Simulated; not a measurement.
# LiBr: the cell at several levels of theory, part 4 of 4

unnamed code, plane waves. The steps go on from the part before.

**6. Relaxing with HSE06**

The cell of step 3 is the starting point.

input.yaml

```yaml
crystal:
  lattice:
    - [4.1569453501, 0.0, 0.0]
    - [-2.0784726751, 3.6000202753, 0.0]
    - [0.0, 0.0, 6.6891840701]
  atoms:
    - { symbol: Li, position: [0.6666666667, 0.3333333333, 0.8771944138] }
    - { symbol: Li, position: [0.3333333333, 0.6666666667, 0.3771944138] }
    - { symbol: Br, position: [0.6666666667, 0.3333333333, 0.4978035862] }
    - { symbol: Br, position: [0.3333333333, 0.6666666667, 0.9978035862] }
kpoints:
  mp_grid: { grid: [6, 6, 2] }
hamiltonian:
  xc: hse06
scf:
  occupations: { method: fermi_dirac, width: 0.02 }
relax:
  f_tol: 0.005
  cell: {}
output:
  write_density: true
  write_potential: true
  elf: true
  volumetric_format: npy
```

The program printed:

```text
Engine: dft, x86_64-unknown-linux-gnu
Pseudopotentials: kind: paw
Pseudopotential: Li, paw, valence charge 3, recommended cutoff 420 eV (normal), Li.paw
Pseudopotential: Br, paw, valence charge 7, recommended cutoff 420 eV (normal), Br.paw
Functional definition: HSE06
  parameter a = 0.25
  parameter omega = 0.11/bohr
  exchange = pbe_x - a*pbe_x_sr(omega) + a*exact_x_sr(omega)
  correlation = pbe_c
Crystal: 4 atoms, lattice volume = 100.104 Å³
Basis set: ecut = 420 eV, 1949 PW (Γ), exchange–correlation on 60×60×90 points (8 copies of the dense FFT grid, shifted against one another)
Bands: 14, of which v1, the nominal top of the filled ones, is band 10 counted from 1 (9 counted from 0)
Symmetry: 12 space group operations
Space group: P63mc (ITA 186), of the structure as read, at distance tolerance 4.6e-5 Å
k-points: 14 of 72
Non-local potential: Li, projectors of the file, l = 0: 3, l = 1: 2, l = 2: 1
Non-local potential: Br, projectors of the file, l = 0: 2, l = 1: 2, l = 2: 2
PAW form: soft (Blöchl's): semilocal exchange-correlation on the pseudo side does not see the compensation charge
PAW frozen core: Br, regenerated for the run's functional, and the local potential with it (the file was generated under x = pbe(κ = 0.804, μ = 0.2195149727645171), c = pbe(β = 0.06672455060314922))
PAW one-centre angular grid: Li, 110 points (default); XC on 96 Gauss nodes
PAW one-centre angular grid: Br, 110 points (default); XC on 64 Gauss nodes
Initial density: superposition of atomic densities (neutral atoms: chi_scale 0, normalization atom), corrected by the library's trained network
Initial wavefunctions: pseudopotential atomic-orbital guess
Functional: x = pbe(κ = 0.804, μ = 0.2195149727645171), c = pbe(β = 0.06672455060314922), warm-up for x = pbe(κ = 0.804, μ = 0.2195149727645171) + 0.25 (exact − pbe) at short range (hse, ω = 0.20786987370883472 Å⁻¹), c = pbe(β = 0.06672455060314922); HSE06 as pw.x's `hse` composes it (authors' and Libxc's form: `xc: wpbeh`)
SCF iter   1: F=—  HF=-5982.020202 eV  |F-HF|=—  |Δ(HF+E_count)|=         —  Δρ=1.23e-3  dr2=2.15e-3  ethr=1.77e-3  ⟨swp⟩=13.3  Hψ=1083  notcnv=0
preconditioner: auto → none  [insulator: Δε(μ)=4.954 eV  Ē_g=11.597 eV  σ=0.020 eV  W_gap=1.00  n_scr=22 (ndim 8)  ℏωp=14.8 eV  f_vac=0.036  D(μ)=0.00/eV (n_scr^D=0)]
iter 2 solved again at ethr=2.30e-7 eV; its pass at ethr=1.07e-5 eV (dr2=4.61e-5 eV) is discarded
SCF iter   2: F=—  HF=-5982.019921 eV  |F-HF|=—  |Δ(HF+E_count)|=   2.81e-4  Δρ=2.91e-4  dr2=4.59e-5  ethr=2.30e-7  ⟨swp⟩=3.5  Hψ=1039  notcnv=0  defer=3
SCF iter   3: F=—  HF=-5982.019920 eV  |F-HF|=—  |Δ(HF+E_count)|=   2.60e-7  Δρ=1.12e-4  dr2=6.41e-6  ethr=2.29e-7  ⟨swp⟩=3.0  Hψ=430  notcnv=0
SCF iter   4: F=—  HF=-5982.019924 eV  |F-HF|=—  |Δ(HF+E_count)|=   3.97e-6  Δρ=1.87e-5  dr2=1.56e-7  ethr=3.21e-8  ⟨swp⟩=3.0  Hψ=398  notcnv=0
SCF iter   5: F=—  HF=-5982.019925 eV  |F-HF|=—  |Δ(HF+E_count)|=   2.44e-7  Δρ=1.64e-6  dr2=1.99e-9  ethr=7.80e-10  ⟨swp⟩=4.0  Hψ=476  notcnv=0
SCF iter   6: F=—  HF=-5982.019925 eV  |F-HF|=—  |Δ(HF+E_count)|=   7.78e-9  Δρ=4.82e-7  dr2=2.53e-10  ethr=9.94e-12  ⟨swp⟩=3.2  Hψ=458  notcnv=0
SCF iter   7: F=-5982.019925 eV  HF=-5982.019925 eV  |F-HF|=5.46e-12  |Δ(HF+E_count)|=  1.00e-11  Δρ=1.59e-7  dr2=2.07e-11  ethr=1.27e-12  ⟨swp⟩=3.1  Hψ=422  notcnv=0
SCF 1 converged in 7 iterations: F = -5982.019925 eV  dr2 = 2.07e-11
Initial density: handed on by an earlier stage of this run
Initial wavefunctions: those handed on with the density
Functional: x = pbe(κ = 0.804, μ = 0.2195149727645171) + 0.25 (exact − pbe) at short range (hse, ω = 0.20786987370883472 Å⁻¹), c = pbe(β = 0.06672455060314922); HSE06 as pw.x's `hse` composes it (authors' and Libxc's form: `xc: wpbeh`)
Exchange kernel: α = 0.2500, screened, ω = 0.2079 Å⁻¹, Wigner–Seitz truncation, v(0) = 1033.5232 eV·Å³, q-mesh 6×6×2, nearest image of the exchange supercell L = 13.38 Å, pair-density grid 20×20×30, without the augmentation charges, whose exchange is taken in its separable form by FFT convolution over the k-point mesh (sized by the pseudopotential files, 25×25×45 at the most), smooth part of the exact exchange by density-matrix convolution in up to 2.30 GiB of GPU memory as planned if the GPU has room (build and FFT work areas not counted)
Frozen-core exchange: fock
iter 1 solved again at ethr=1.75e-5 eV; its pass at ethr=1.00e-1 eV (dr2=3.50e-3 eV) is discarded
SCF iter   1: F=—  HF=-5986.200446 eV  |F-HF|=—  |Δ(HF+E_count)|=         —  Δρ=2.83e-3  dr2=5.33e-3  ethr=1.75e-5  ⟨swp⟩=5.9  Hψ=1187  notcnv=0
preconditioner: auto → none  [insulator: Δε(μ)=6.139 eV  Ē_g=13.183 eV  σ=0.020 eV  W_gap=1.00  n_scr=22 (ndim 8)  ℏωp=14.8 eV  f_vac=0.034  D(μ)=0.00/eV (n_scr^D=0)]
SCF iter   2: F=—  HF=-5986.198781 eV  |F-HF|=—  |Δ(HF+E_count)|=   1.66e-3  Δρ=1.32e-3  dr2=1.15e-3  ethr=1.75e-5  ⟨swp⟩=2.0  Hψ=342  notcnv=0
SCF iter   3: F=—  HF=-5986.201235 eV  |F-HF|=—  |Δ(HF+E_count)|=   2.45e-3  Δρ=2.89e-4  dr2=1.31e-4  ethr=4.56e-6  ⟨swp⟩=4.1  Hψ=554  notcnv=0
SCF iter   4: F=—  HF=-5986.201199 eV  |F-HF|=—  |Δ(HF+E_count)|=   3.64e-5  Δρ=5.76e-5  dr2=2.71e-6  ethr=6.06e-7  ⟨swp⟩=3.0  Hψ=422  notcnv=0
SCF iter   5: F=-5986.201214 eV  HF=-5986.201214 eV  |F-HF|=1.06e-7  |Δ(HF+E_count)|=   1.54e-5  Δρ=2.09e-5  dr2=6.56e-7  ethr=6.70e-9  ⟨swp⟩=4.1  Hψ=531  notcnv=0
SCF 2 stopped early in 5 iterations: F = -5986.201214 eV  dr2 = 6.56e-7
  Residual-converged pass: ⟨swp⟩=3.4  Hψ=486  notcnv=0  max |occ|·‖R‖ = 6.5e-6 eV (tolerance 6.7e-6 eV)  dr2=6.56e-7  dr2_onsite=2.83e-8  max |Δocc| = 0.0e0
hybrid outer 1: dexx = +3.491e-3 eV, tail = 1.72e-5 eV
Exchange kernel: α = 0.2500, screened, ω = 0.2079 Å⁻¹, Wigner–Seitz truncation, v(0) = 1033.5232 eV·Å³, q-mesh 6×6×2, nearest image of the exchange supercell L = 13.38 Å, pair-density grid 20×20×30, without the augmentation charges, whose exchange is taken in its separable form by FFT convolution over the k-point mesh (sized by the pseudopotential files, 25×25×45 at the most), smooth part of the exact exchange by density-matrix convolution in up to 2.30 GiB of GPU memory as planned if the GPU has room (build and FFT work areas not counted)
Frozen-core exchange: fock
SCF iter   1: F=—  HF=-5986.201723 eV  |F-HF|=—  |Δ(HF+E_count)|=         —  Δρ=3.21e-5  dr2=4.85e-7  ethr=4.29e-7  ⟨swp⟩=4.7  Hψ=574  notcnv=0
preconditioner: auto → none  [insulator: Δε(μ)=6.156 eV  Ē_g=13.180 eV  σ=0.020 eV  W_gap=1.00  n_scr=22 (ndim 8)  ℏωp=14.8 eV  f_vac=0.040  D(μ)=0.00/eV (n_scr^D=0)]
SCF iter   2: F=—  HF=-5986.201723 eV  |F-HF|=—  |Δ(HF+E_count)|=   2.76e-8  Δρ=8.99e-6  dr2=4.13e-8  ethr=2.38e-9  ⟨swp⟩=3.2  Hψ=435  notcnv=0
SCF iter   3: F=—  HF=-5986.201723 eV  |F-HF|=—  |Δ(HF+E_count)|=   4.89e-9  Δρ=2.49e-6  dr2=1.26e-8  ethr=1.64e-10  ⟨swp⟩=3.0  Hψ=472  notcnv=0
SCF iter   4: F=—  HF=-5986.201723 eV  |F-HF|=—  |Δ(HF+E_count)|=   2.15e-8  Δρ=1.23e-6  dr2=3.14e-9  ethr=3.49e-11  ⟨swp⟩=3.0  Hψ=451  notcnv=0
SCF iter   5: F=—  HF=-5986.201723 eV  |F-HF|=—  |Δ(HF+E_count)|=  7.17e-10  Δρ=4.88e-7  dr2=4.25e-9  ethr=1.14e-11  ⟨swp⟩=3.0  Hψ=370  notcnv=0  defer=1
SCF iter   6: F=-5986.201723 eV  HF=-5986.201723 eV  |F-HF|=3.64e-12  |Δ(HF+E_count)|=   9.25e-9  Δρ=7.46e-8  dr2=8.52e-12  ethr=1.42e-12  ⟨swp⟩=3.0  Hψ=448  notcnv=0
SCF 3 converged in 6 iterations: F = -5986.201723 eV  dr2 = 8.52e-12
  Residual-converged pass: ⟨swp⟩=3.9  Hψ=507  notcnv=0  max |occ|·‖R‖ = 1.3e-7 eV (tolerance 1.3e-7 eV)  dr2=8.22e-12  dr2_onsite=5.36e-13  max |Δocc| = 0.0e0
hybrid outer 2: dexx = +2.064e-7 eV, tail = 5.78e-9 eV, Δε = 1.06e-3 eV (about 3.60e-5 eV left of the loop's levels), ΔF = 1.57e-4 eV/Å (tail 8.92e-5)
Exchange kernel: α = 0.2500, screened, ω = 0.2079 Å⁻¹, Wigner–Seitz truncation, v(0) = 1033.5232 eV·Å³, q-mesh 6×6×2, nearest image of the exchange supercell L = 13.38 Å, pair-density grid 20×20×30, without the augmentation charges, whose exchange is taken in its separable form by FFT convolution over the k-point mesh (sized by the pseudopotential files, 25×25×45 at the most), smooth part of the exact exchange by density-matrix convolution in up to 2.30 GiB of GPU memory as planned if the GPU has room (build and FFT work areas not counted)
Frozen-core exchange: fock
SCF iter   1: F=—  HF=-5986.201723 eV  |F-HF|=—  |Δ(HF+E_count)|=         —  Δρ=6.72e-7  dr2=1.27e-10  ethr=1.44e-10  ⟨swp⟩=8.5  Hψ=761  notcnv=0
SCF iter   2: F=-5986.201723 eV  HF=-5986.201723 eV  |F-HF|=5.46e-12  |Δ(HF+E_count)|=  1.38e-10  Δρ=3.35e-7  dr2=3.08e-11  ethr=1.00e-12  ⟨swp⟩=2.3  Hψ=344  notcnv=0
SCF 4 converged in 2 iterations: F = -5986.201723 eV  dr2 = 3.08e-11
  Residual-converged pass: ⟨swp⟩=3.1  Hψ=478  notcnv=0  max |occ|·‖R‖ = 1.2e-7 eV (tolerance 1.3e-7 eV)  dr2=3.14e-11  dr2_onsite=9.16e-12  max |Δocc| = 0.0e0
hybrid outer 3: dexx = +9.522e-11 eV, tail = 8.04e-11 eV, Δε = 1.76e-5 eV (about 2.15e-6 eV left of the loop's levels), ΔF = 1.30e-6 eV/Å (tail 2.42e-5)
relax step   1: F+E_penalty+E_count = -5986.20172304 eV  Δ(F+E_penalty+E_count) = +0.000e0 eV  max|allowed force component| = 1.543e-4 eV/Å  Δτ_max = 0.0000 Å  P = +0.107 GPa  Ω = 100.104 Å³  (20 SCF iters, accepted)
[... 34 lines left out ...]
relax step   2: F+E_penalty+E_count = -5986.20178380 eV  Δ(F+E_penalty+E_count) = -6.077e-5 eV  max|allowed force component| = 8.200e-5 eV/Å  Δτ_max = 0.0001 Å  P = +0.028 GPa  Ω = 100.488 Å³  energy of the carried Pulay correction = -1.017e-4 eV  (13 SCF iters, accepted)
[... 18 lines left out ...]
relax step   3: F+E_penalty+E_count = -5986.20189507 eV  Δ(F+E_penalty+E_count) = -1.113e-4 eV  max|allowed force component| = 8.881e-5 eV/Å  Δτ_max = 0.0000 Å  P = +0.028 GPa  Ω = 100.488 Å³  stress off target by 3.05e-2 GPa  SCF on the basis re-selected at this cell (its energy is not comparable with the rows above)  (5 SCF iters)
basis re-selected at this cell: Δ(F+E_penalty+E_count) = -1.113e-4 eV, ΔP = +0.000 GPa vs the last step (what re-selecting the basis moved, of the pressure what is left beyond the Pulay correction that the steps carried, after the strain that the cell walked since its last selection, with what the two solves' SCF thresholds leave and, on support functions, any second-order correction that the steps lacked; it is no measure of the basis error at this ecutwfc). This SCF's stress stands 3.05e-2 GPa from its target on what of the cell is left free (relax.cell.stress_tol is 5.00e-2 GPa) and its largest allowed force component is 8.88e-5 eV/Å (relax.f_tol is 5.00e-3 eV/Å): within both
hybrid SCF converged: 2 outer / 5 inner (+0 warm-up), last move |dexx| = 1.15e-12 eV, tail = 4.88e-13 eV
Stability not checked: this state was not tested for a lower state beside it, because the functional holds exact exchange (a hybrid, or Hartree-Fock), whose exchange loop this test does not read (fock_operator; see scf.lower_state_search)
Free energy (F): -5986.201895 eV
Frozen-core exchange: fock
Harris-Foulkes:  -5986.201895 eV  (|F-HF|=1.82e-12)
Internal energy: -5986.201895 eV  (E = F + TS)
E sigma→0 (E₀):  -5986.201895 eV
Fermi energy:    2.414477 eV
--- Per-component energies (eV) ---
  E_band       = -266.635519
  E_kinetic    = 311.274964
  E_local      = -755.593605  (includes V_loc(G=0)·N_el)
  E_nonlocal   = 73.627984
  E_hartree    = 211.662171
  E_xc         = -435.341096
  E_vxc        = -190.130326  (∫ρ·V_xc dr)
  E_exx        = -49.506638  (= α·E_x^exact, valence–valence)
  E_paw        = -4606.011339  (= ΣΔE_a)
  E_vpaw       = -30.125642  (= ΣTr[D̂ρ^β])
  E_aug_tail   = 0.000034  (compensation charges beyond the density's cutoff)
  E_ewald      = -735.587935
  E_core_change = -0.726436  (= ΣΔE_core)
  E_smearing   = -0.000000  (= −TS)
  E_closure    = 0.000000  (closes the sum)
  Σ components = -5986.201895   (vs F -5986.201895, Δ=9.09e-13)
--- Forces (eV/Å), atoms counted from 1 ---
  atom   1  Li     0.00000000    -0.00000000     0.00013007
  atom   2  Li    -0.00000000     0.00000000     0.00013007
  atom   3  Br    -0.00000000     0.00000000    -0.00004755
  atom   4  Br     0.00000000    -0.00000000    -0.00004755
  max |Σ_I F_I| component: 1.65e-4 eV/Å
--- Stress (GPa, compression-positive) ---
        0.030496      -0.000000       0.000000
       -0.000000       0.030496      -0.000000
        0.000000      -0.000000       0.023567
  P = ⅓ Tr σ = 0.0282 GPa (0.282 kbar)
--- Band table (eV; the first three rows and the last of 14) ---
  k-point 0: bands = ["-47.2303", "-47.2295", "-14.6098", "-14.3136", "-2.9416", "-1.0890", "-1.0890", "-0.7209", "-0.7209", "-0.6598", "5.4848", "7.4882"]
  k-point 1: bands = ["-47.2299", "-47.2299", "-14.4668", "-14.4668", "-1.9463", "-1.9463", "-0.9096", "-0.9096", "-0.9096", "-0.9096", "6.8341", "6.8341"]
  k-point 2: bands = ["-47.2301", "-47.2294", "-14.5516", "-14.2884", "-2.7838", "-1.5405", "-1.2567", "-1.2052", "-0.7941", "-0.7546", "6.1454", "8.0628"]
  k-point 13: bands = ["-47.2294", "-47.2294", "-14.2674", "-14.2674", "-2.3998", "-2.3998", "-2.2037", "-2.2037", "-1.1357", "-1.1357", "8.0912", "8.0912"]
  guard bands above this table: 2 of the run's 14 bands. The solve was not asked for them (output.publish_guard_bands: true or output.eigenvalues: true publishes all)
--- Relaxed structure (2 steps of the walk, 2 accepted, 1 SCFs on fresh bases) ---
  F+E_penalty+E_count = -5986.20189507 eV   max|allowed force component| = 8.881e-5 eV/Å   (the final SCF, on the basis selected at the relaxed cell)
  cell:  # Å, volume = 100.4879 Å³
    - [4.162453579684264, 2.89056143534874e-11, 3.592163483977756e-36]
    - [-2.0812267898671655, 3.604790542065594, -9.57334382132438e-36]
    - [5.7803605125958215e-36, -1.4450901281489554e-35, 6.697061864857963]
  atoms:
    - { symbol: Li, position: [0.6666666666666666, 0.33333333333333326, 0.8772098382566238] }
    - { symbol: Li, position: [0.3333333333333333, 0.6666666666666665, 0.3772098382566238] }
    - { symbol: Br, position: [0.6666666666666666, 0.33333333333333326, 0.49778816174337626] }
    - { symbol: Br, position: [0.3333333333333333, 0.6666666666666665, 0.9977881617433763] }
```

Wall time 35 s (1 × NVIDIA H100 80GB HBM3 with 2 threads of AMD EPYC 7R13 (Zen 3), shared host); peak host memory 2 GiB.

Ionic steps:

| step | energy change (meV/atom) | largest force (eV/Å) | pressure (GPa) | volume (Å³/atom) |
| --- | --- | --- | --- | --- |
| 1 | 0.0 | 0.0002 | 0.11 | 25.026 |
| 2 | 0.0 | 0.0001 | 0.03 | 25.122 |
| 3 | 0.0 | 0.0001 | 0.03 | 25.122 |

The table lists every geometry solved, with passes on a fresh basis, whose energies don't compare exactly with the rows above.

```
                       before   after   change
                a (Å)   4.157   4.162  +0.13 %
                c (Å)   6.689   6.697  +0.12 %
     volume (Å³/atom)  25.026  25.122  +0.38 %
shortest distance (Å)   2.532   2.535  +0.13 %
          space group  P6_3mc  P6_3mc     same
```

**7. The cells side by side**

What follows sums up all 4 parts.

```
 level  a (Å)  c (Å)  volume (Å³/atom)  space group  SCF geometries
   PBE  4.189  6.750            25.648       P6_3mc               4
r2SCAN  4.157  6.689            25.026       P6_3mc               4
PBEsol  4.131  6.625            24.475       P6_3mc               4
   LDA  4.046  6.481            22.969       P6_3mc               5
 HSE06  4.162  6.697            25.122       P6_3mc               3
```

From the start to the first minimum the volume moved by +3.3 %. The volume runs from LDA (least) to PBE (most), a spread of 11.7 %, or 3.7 % in length if all axes shared it alike. The meshes differ: PBE 6×6×4, r2SCAN 6×6×4, PBEsol 6×6×4, LDA 6×6×4, HSE06 6×6×2.
